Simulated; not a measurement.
Debugging an all-electron equation of state of Cu₂Se, space group Fm-3m (unnamed code's Python interface).

At the Python prompt:
```pycon
>>> import dft
>>> from ase.eos import EquationOfState
>>> from ase.units import GPa
>>> import numpy as np
>>> TOLERANCE = 1e-07
>>> MAX_ITERATIONS = 80
>>> SMEARING = "Fixed"
>>> KMESH = (6, 6, 6)
>>> VECTORS = np.array([
...     [0.0, 2.901009, 2.901009],
...     [2.901009, 0.0, 2.901009],
...     [2.901009, 2.901009, 0.0],
... ])
>>> SITES = [
...     ("Cu", [0.75, 0.75, 0.75]),
...     ("Cu", [0.25, 0.25, 0.25]),
...     ("Se", [0.0, 0.0, 0.0]),
... ]
>>> def on_lattice(cell):
...     crystal = dft.Crystal(lattice=dft.Lattice.of(cell))
...     for symbol, position in SITES:
...         crystal = crystal.atom(symbol, position)
...     return crystal
...
>>> volumes, energies = [], []
>>> for scale in np.linspace(0.92, 1.08, 5):
...     cell = VECTORS * scale ** (1 / 3)
...     calculation = (
...         on_lattice(cell).calculation()
...         .scf(tolerance=TOLERANCE, max_iterations=MAX_ITERATIONS)
...         .mixing("msr1", preconditioner="none")
...         .functional(dft.Functional.PBESOL)
...         .occupations(SMEARING)
...         .kpoints(*KMESH)
...         .pseudopotentials("all_electron", lapw=True, basis_error=0.0005)
...     )
...     report = calculation.run().report
...     volumes.append(abs(np.linalg.det(cell)) / len(SITES))
...     energies.append(report["free_energy_ev"] / len(SITES))
...     print(f"{scale:.3f} {volumes[-1]:9.4f} A^3/atom {energies[-1]:16.5f} eV/atom  (estimated basis error {1000 * report['lapw_basis_errors']['total_ev_per_atom']:.2f} meV/atom)")
...
RunWarning: iter 1: σ=0 fill of 31 bands saw a band overlap (occupied 15.8295 eV > unoccupied 15.4227 eV) — on an unconverged iterate often a transient of an unconverged empty band; one that stands [...]
RunWarning: a fill by count may have filled part of one level: at k-index 0 the highest filled band, 14.879645 eV, and the lowest empty band, 14.879645 eV, stand 1.243e-14 eV apart, within the [...]
0.920   14.9742 A^3/atom     -52025.48484 eV/atom  (estimated basis error 0.17 meV/atom)
0.960   15.6253 A^3/atom     -52025.49307 eV/atom  (estimated basis error 0.17 meV/atom)
1.000   16.2763 A^3/atom     -52025.48452 eV/atom  (estimated basis error 0.18 meV/atom)
RunWarning: the bands overlap at the fill by count (31 filled at each k-point of a channel): the highest filled level, 12.443642 eV at k-index 0, stands 0.0194 eV over the lowest empty one, 12.424291 [...]
1.040   16.9274 A^3/atom     -52025.46290 eV/atom  (estimated basis error 0.18 meV/atom)
1.080   17.5784 A^3/atom     -52025.43112 eV/atom  (estimated basis error 0.17 meV/atom)
>>> v0, e0, bulk = EquationOfState(volumes, energies, eos="birchmurnaghan").fit()
>>> print(f"V0 = {v0:.4f} A^3/atom, B0 = {bulk / GPa:.1f} GPa")
V0 = 15.5920 A^3/atom, B0 = 99.6 GPa
```

No error stopped it. What is wrong with the input all the same?

The fault: fixed occupations, though the bands overlap at this level of theory. Mended:

```diff
--- before
+++ after
@@
 MAX_ITERATIONS = 80
-SMEARING = "Fixed"
+SMEARING = "fermi_dirac"
+SMEARING_WIDTH = 0.1
 KMESH = (6, 6, 6)
@@
         .functional(dft.Functional.PBESOL)
-        .occupations(SMEARING)
+        .occupations(SMEARING, width=SMEARING_WIDTH)
         .kpoints(*KMESH)
```

Typed at the interpreter:
```pycon
[earlier lines as before]
>>> SMEARING = "fermi_dirac"
>>> SMEARING_WIDTH = 0.1
>>> KMESH = (6, 6, 6)
>>> VECTORS = np.array([
...     [0.0, 2.901009, 2.901009],
...     [2.901009, 0.0, 2.901009],
...     [2.901009, 2.901009, 0.0],
... ])
>>> SITES = [
...     ("Cu", [0.75, 0.75, 0.75]),
...     ("Cu", [0.25, 0.25, 0.25]),
...     ("Se", [0.0, 0.0, 0.0]),
... ]
>>> def on_lattice(cell):
...     crystal = dft.Crystal(lattice=dft.Lattice.of(cell))
...     for symbol, position in SITES:
...         crystal = crystal.atom(symbol, position)
...     return crystal
...
>>> volumes, energies = [], []
>>> for scale in np.linspace(0.92, 1.08, 5):
...     cell = VECTORS * scale ** (1 / 3)
...     calculation = (
...         on_lattice(cell).calculation()
...         .scf(tolerance=TOLERANCE, max_iterations=MAX_ITERATIONS)
...         .mixing("msr1", preconditioner="none")
...         .functional(dft.Functional.PBESOL)
...         .occupations(SMEARING, width=SMEARING_WIDTH)
...         .kpoints(*KMESH)
...         .pseudopotentials("all_electron", lapw=True, basis_error=0.0005)
...     )
...     report = calculation.run().report
...     volumes.append(abs(np.linalg.det(cell)) / len(SITES))
...     energies.append(report["free_energy_ev"] / len(SITES))
...     print(f"{scale:.3f} {volumes[-1]:9.4f} A^3/atom {energies[-1]:16.5f} eV/atom  (estimated basis error {1000 * report['lapw_basis_errors']['total_ev_per_atom']:.2f} meV/atom)")
...
0.920   14.9742 A^3/atom     -52025.48704 eV/atom  (estimated basis error 0.17 meV/atom)
0.960   15.6253 A^3/atom     -52025.49575 eV/atom  (estimated basis error 0.18 meV/atom)
1.000   16.2763 A^3/atom     -52025.48774 eV/atom  (estimated basis error 0.18 meV/atom)
1.040   16.9274 A^3/atom     -52025.46670 eV/atom  (estimated basis error 0.17 meV/atom)
1.080   17.5784 A^3/atom     -52025.43551 eV/atom  (estimated basis error 0.17 meV/atom)
>>> v0, e0, bulk = EquationOfState(volumes, energies, eos="birchmurnaghan").fit()
>>> print(f"V0 = {v0:.4f} A^3/atom, B0 = {bulk / GPa:.1f} GPa")
V0 = 15.6120 A^3/atom, B0 = 98.6 GPa
```

Reading the output:
- These settings explore the input space; cutoff and mesh may be short of convergence.
- This cell is a computed structure, which may not be the phase found in nature.
- Hardware and time: 48 s on 1 thread of Intel(R) Xeon(R) Processor @ 2.30GHz (shared host), peak memory 0.49 GiB.
